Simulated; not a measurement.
MgV₂O₆ (C2/m)

Computed with an electronic-structure code, DFT PBE, scalar-relativistic, plane waves, PAW.

Cutoff 420 eV; k points 8×8×4 on the computed 9-atom cell (Γ-centred); Gaussian smearing, width 0.02 eV; no spin polarisation.

The structure is relaxed at this level of theory with its symmetry kept. Whether it is the stable form of this composition wasn't checked.

```
CELL_PARAMETERS angstrom
5.00994 -1.73980 0.68419
5.00994 1.73980 0.68419
-1.77390 0.00000 6.85530
ATOMIC_POSITIONS crystal
Mg 0.00000 0.00000 0.00000
V 0.73702 0.73702 0.30823
V 0.26298 0.26298 0.69177
O 0.87451 0.87451 0.20698
O 0.12549 0.12549 0.79302
O 0.78370 0.78370 0.60436
O 0.21630 0.21630 0.39564
O 0.60679 0.60679 0.13500
O 0.39321 0.39321 0.86500
```

**Question.** Formation energy from the elements' standard states (uncorrected)?

**Answer.** -2.465 eV/atom.

**Question.** Kohn–Sham band gap?

**Answer.** 2.47 eV.

**Question.** Löwdin character of the top 1 eV of the valence band?

**Answer.** O 2p 96 %.

**Question.** Löwdin character of the lowest 1 eV of the conduction band?

**Answer.** V 3d 73 %, O 2p 23 % (semilocal functionals without a Hubbard U place empty 3d levels too low).

**Question.** Bader charges (e)?

**Answer.** Mg (1 in the cell) 1.76, V (2 in the cell) 2.21, O (2 in the cell) -0.94, O (2 in the cell) -1.08, O (2 in the cell) -1.07.

A ferromagnetic start lost its moments in a first run, so spin was left out; other magnetic orders weren't tried.

Cost: 1 run of about 6.2 core-minutes, on Arm Neoverse N1 (shared hosts).